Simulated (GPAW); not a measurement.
Runs of GPAW 26.7.0 on SiC (Moissanite 3C). It takes space group F-43m (No. 216, cubic). The conventional cell has a = 4.358 Å, b = 4.358 Å, c = 4.358 Å, α = 90.00°, β = 90.00°, γ = 90.00°. Si (site symmetry -43m) has 4 C at 1.89 Å as nearest neighbours. Around C (site symmetry -43m) lie 4 Si at 1.89 Å. 

```csv
task,level,potentials or basis,cell,k mesh,cutoff (eV),smearing,convergence,displacement,relaxed first,ecut relax,k mesh for the Wannier functions,mesh quality,gap on the mesh (eV),V0 of scaled cells (Å³/atom),B0 (GPa)
equation of state,vdW-DF2,"GPAW PAW data sets (gpaw-data 1.2.1), pw",as given,10 × 10 × 10,800,fermi-dirac 0.05 eV,-,-,-,-,-,not flagged,-,10.92,(b)
equation of state,PBEsol+D3(BJ),"PAW data sets generated in the run's folder for this functional, pw",as given,10 × 10 × 10,800,fermi-dirac 0.05 eV,-,-,-,-,-,not flagged,-,10.23,228
equation of state,AM05,"PAW data sets generated in the run's folder for this functional, pw",as given,10 × 10 × 10,800,fermi-dirac 0.05 eV,-,-,-,-,-,not flagged,-,10.38,221
Born charges,revPBE,"the program's PAW data sets (release 1.2.1) made for this functional, pw",relaxed,5 × 5 × 5,680,fermi-dirac 0.01 eV,density=1e-06 eigenstates=1e-09,0.01,cell,800,-,coarse,1.82,-,-
equation of state,vdW-DF-cx,"GPAW PAW data sets (gpaw-data 1.2.1), pw",as given,10 × 10 × 10,800,fermi-dirac 0.05 eV,-,-,-,-,-,not flagged,-,10.53,(c)
Wannier functions,vdW-DF,"GPAW PAW data sets (gpaw-data 1.2.1), pw",as given,10 × 10 × 10,800,fermi-dirac 0.05 eV,-,-,-,-,5 × 5 × 5,not flagged,(a),-,-
```

Alike in all rows: no spin polarisation.

Question: Estimate the missing entries.

Answer: (a) 1.64; (b) 191; (c) 215.

Caveats: some runs use coarse meshes; the PAW data sets were made with another functional, which shifts forces and pressure a little (some runs); the cutoff is short for stress and forces, so pressures can be off by a GPa or more (some runs); the LO-TO splitting is left out (some runs); an odd mesh through Γ misses points on the zone boundary, where band edges often lie (some runs).

Time and hardware: 6 timed runs behind this (inputs of 2 atoms) needed 60 s to 2.4 min of wall time each (median 68 s), on one thread of various AMD EPYC, Arm Neoverse and Intel Xeon processors. For example: PBEsol+D3(BJ) equation of state, 60 s; vdW-DF-cx equation of state, 60 s; AM05 equation of state, 62 s; vdW-DF2 equation of state, 87 s. The times give a sense of scale, and aren't a controlled comparison. The hosts were shared with other jobs.
